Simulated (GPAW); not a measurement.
Set up this calculation in GPAW 26.7.0, as an ASE script.

* Task: equation of state
* Functional: RPBE
* Potentials or basis: the program's PAW data sets (release 1.2.1) made for this functional
* Cutoff: 600 eV
* Basis: pw
* k mesh: 9 × 9 × 9
* Occupations: fermi-dirac, width 0.05 eV
* Spin: no spin polarisation
* Maxiter: 150
* Eos scales: [0.94, 0.96, 0.98, 1.0, 1.02, 1.04, 1.06]

The structure of Pd lies in Pd.cif:

```cif
data_Pd
_cell_length_a 3.89300000
_cell_length_b 3.89300000
_cell_length_c 3.89300000
_cell_angle_alpha 90.00000000
_cell_angle_beta 90.00000000
_cell_angle_gamma 90.00000000
_space_group_name_H-M_alt 'Fm-3m'
_space_group_name_Hall '-F 4 2 3'
_space_group_IT_number 225
loop_
_space_group_symop_operation_xyz
'x,y,z'
'-x,-y,-z'
'-y,x,z'
'y,-x,-z'
'-x,-y,z'
'x,y,-z'
'y,-x,z'
'-y,x,-z'
'x,-y,-z'
'-x,y,z'
'-y,-x,-z'
'y,x,z'
'-x,y,-z'
'x,-y,z'
'y,x,-z'
'-y,-x,z'
'z,x,y'
'-z,-x,-y'
'z,-y,x'
'-z,y,-x'
'z,-x,-y'
'-z,x,y'
'z,y,-x'
'-z,-y,x'
'-z,x,-y'
'z,-x,y'
'-z,-y,-x'
'z,y,x'
'-z,-x,y'
'z,x,-y'
'-z,y,x'
'z,-y,-x'
'y,z,x'
'-y,-z,-x'
'x,z,-y'
'-x,-z,y'
'-y,z,-x'
'y,-z,x'
'-x,z,y'
'x,-z,-y'
'-y,-z,x'
'y,z,-x'
'-x,-z,-y'
'x,z,y'
'y,-z,-x'
'-y,z,x'
'x,-z,y'
'-x,z,-y'
'x,y+1/2,z+1/2'
'-x,-y+1/2,-z+1/2'
'-y,x+1/2,z+1/2'
'y,-x+1/2,-z+1/2'
'-x,-y+1/2,z+1/2'
'x,y+1/2,-z+1/2'
'y,-x+1/2,z+1/2'
'-y,x+1/2,-z+1/2'
'x,-y+1/2,-z+1/2'
'-x,y+1/2,z+1/2'
'-y,-x+1/2,-z+1/2'
'y,x+1/2,z+1/2'
'-x,y+1/2,-z+1/2'
'x,-y+1/2,z+1/2'
'y,x+1/2,-z+1/2'
'-y,-x+1/2,z+1/2'
'z,x+1/2,y+1/2'
'-z,-x+1/2,-y+1/2'
'z,-y+1/2,x+1/2'
'-z,y+1/2,-x+1/2'
'z,-x+1/2,-y+1/2'
'-z,x+1/2,y+1/2'
'z,y+1/2,-x+1/2'
'-z,-y+1/2,x+1/2'
'-z,x+1/2,-y+1/2'
'z,-x+1/2,y+1/2'
'-z,-y+1/2,-x+1/2'
'z,y+1/2,x+1/2'
'-z,-x+1/2,y+1/2'
'z,x+1/2,-y+1/2'
'-z,y+1/2,x+1/2'
'z,-y+1/2,-x+1/2'
'y,z+1/2,x+1/2'
'-y,-z+1/2,-x+1/2'
'x,z+1/2,-y+1/2'
'-x,-z+1/2,y+1/2'
'-y,z+1/2,-x+1/2'
'y,-z+1/2,x+1/2'
'-x,z+1/2,y+1/2'
'x,-z+1/2,-y+1/2'
'-y,-z+1/2,x+1/2'
'y,z+1/2,-x+1/2'
'-x,-z+1/2,-y+1/2'
'x,z+1/2,y+1/2'
'y,-z+1/2,-x+1/2'
'-y,z+1/2,x+1/2'
'x,-z+1/2,y+1/2'
'-x,z+1/2,-y+1/2'
'x+1/2,y,z+1/2'
'-x+1/2,-y,-z+1/2'
'-y+1/2,x,z+1/2'
'y+1/2,-x,-z+1/2'
'-x+1/2,-y,z+1/2'
'x+1/2,y,-z+1/2'
'y+1/2,-x,z+1/2'
'-y+1/2,x,-z+1/2'
'x+1/2,-y,-z+1/2'
'-x+1/2,y,z+1/2'
'-y+1/2,-x,-z+1/2'
'y+1/2,x,z+1/2'
'-x+1/2,y,-z+1/2'
'x+1/2,-y,z+1/2'
'y+1/2,x,-z+1/2'
'-y+1/2,-x,z+1/2'
'z+1/2,x,y+1/2'
'-z+1/2,-x,-y+1/2'
'z+1/2,-y,x+1/2'
'-z+1/2,y,-x+1/2'
'z+1/2,-x,-y+1/2'
'-z+1/2,x,y+1/2'
'z+1/2,y,-x+1/2'
'-z+1/2,-y,x+1/2'
'-z+1/2,x,-y+1/2'
'z+1/2,-x,y+1/2'
'-z+1/2,-y,-x+1/2'
'z+1/2,y,x+1/2'
'-z+1/2,-x,y+1/2'
'z+1/2,x,-y+1/2'
'-z+1/2,y,x+1/2'
'z+1/2,-y,-x+1/2'
'y+1/2,z,x+1/2'
'-y+1/2,-z,-x+1/2'
'x+1/2,z,-y+1/2'
'-x+1/2,-z,y+1/2'
'-y+1/2,z,-x+1/2'
'y+1/2,-z,x+1/2'
'-x+1/2,z,y+1/2'
'x+1/2,-z,-y+1/2'
'-y+1/2,-z,x+1/2'
'y+1/2,z,-x+1/2'
'-x+1/2,-z,-y+1/2'
'x+1/2,z,y+1/2'
'y+1/2,-z,-x+1/2'
'-y+1/2,z,x+1/2'
'x+1/2,-z,y+1/2'
'-x+1/2,z,-y+1/2'
'x+1/2,y+1/2,z'
'-x+1/2,-y+1/2,-z'
'-y+1/2,x+1/2,z'
'y+1/2,-x+1/2,-z'
'-x+1/2,-y+1/2,z'
'x+1/2,y+1/2,-z'
'y+1/2,-x+1/2,z'
'-y+1/2,x+1/2,-z'
'x+1/2,-y+1/2,-z'
'-x+1/2,y+1/2,z'
'-y+1/2,-x+1/2,-z'
'y+1/2,x+1/2,z'
'-x+1/2,y+1/2,-z'
'x+1/2,-y+1/2,z'
'y+1/2,x+1/2,-z'
'-y+1/2,-x+1/2,z'
'z+1/2,x+1/2,y'
'-z+1/2,-x+1/2,-y'
'z+1/2,-y+1/2,x'
'-z+1/2,y+1/2,-x'
'z+1/2,-x+1/2,-y'
'-z+1/2,x+1/2,y'
'z+1/2,y+1/2,-x'
'-z+1/2,-y+1/2,x'
'-z+1/2,x+1/2,-y'
'z+1/2,-x+1/2,y'
'-z+1/2,-y+1/2,-x'
'z+1/2,y+1/2,x'
'-z+1/2,-x+1/2,y'
'z+1/2,x+1/2,-y'
'-z+1/2,y+1/2,x'
'z+1/2,-y+1/2,-x'
'y+1/2,z+1/2,x'
'-y+1/2,-z+1/2,-x'
'x+1/2,z+1/2,-y'
'-x+1/2,-z+1/2,y'
'-y+1/2,z+1/2,-x'
'y+1/2,-z+1/2,x'
'-x+1/2,z+1/2,y'
'x+1/2,-z+1/2,-y'
'-y+1/2,-z+1/2,x'
'y+1/2,z+1/2,-x'
'-x+1/2,-z+1/2,-y'
'x+1/2,z+1/2,y'
'y+1/2,-z+1/2,-x'
'-y+1/2,z+1/2,x'
'x+1/2,-z+1/2,y'
'-x+1/2,z+1/2,-y'
loop_
_atom_site_label
_atom_site_type_symbol
_atom_site_symmetry_multiplicity
_atom_site_Wyckoff_symbol
_atom_site_fract_x
_atom_site_fract_y
_atom_site_fract_z
_atom_site_occupancy
Pd1 Pd 4 a 0.0000000000 0.0000000000 0.0000000000 1
```

These files were run (other wordings do the same):

run.py

```python
import spglib
from ase import Atoms
from ase.eos import EquationOfState
from ase.io import Trajectory, read
from ase.units import GPa
from gpaw import GPAW, PW

atoms = read('Pd.cif')
cell, positions, numbers = spglib.find_primitive(
    (atoms.cell[:], atoms.get_scaled_positions(), atoms.numbers), symprec=1e-4)
atoms = Atoms(numbers, cell=cell, scaled_positions=positions, pbc=True)

traj = Trajectory('eos.traj', 'w')
volumes, energies = [], []
for x in [0.94, 0.96, 0.98, 1.0, 1.02, 1.04, 1.06]:
    a = atoms.copy()
    a.set_cell(atoms.cell * x**(1 / 3), scale_atoms=True)
    calc = GPAW(mode=PW(600),
                xc='RPBE',
                kpts={'size': (9, 9, 9), 'gamma': True},
                occupations={'name': 'fermi-dirac', 'width': 0.05},
                nbands=17,
                convergence={'density': 1e-05, 'energy': 1e-05},
                maxiter=150,
                txt=f'eos-{x:.2f}.txt')
    a.calc = calc
    energies.append(a.get_potential_energy(force_consistent=True))
    volumes.append(a.get_volume())
    p = -a.get_stress()[:3].mean() / GPa
    calc.write(f'eos-{x:.2f}.gpw')
    traj.write(a)
    print(f'{x:.2f} {volumes[-1]:10.4f} A^3 {energies[-1]:14.6f} eV {p:9.3f} GPa', flush=True)

v0, e0, B = EquationOfState(volumes, energies, eos='birchmurnaghan').fit()
print(f'V0 = {v0:.4f} A^3, E0 = {e0:.6f} eV, B0 = {B / GPa:.2f} GPa')
```

Potentials or basis: the program's PAW data sets (release 1.2.1) made for this functional, pw.

Run with:

```sh
$ OMP_NUM_THREADS=1 python run.py
```

It gave:

```
Equilibrium volume : 15.74 Å³/atom (rough: see the caveat)
Bulk modulus       : 151 GPa (rough)
```

Caveat: the minimum lies near or beyond the end of the volumes run.

Run time: 38 s on 1 thread of Arm Neoverse V1 (shared host), peak memory 0.18 GiB.
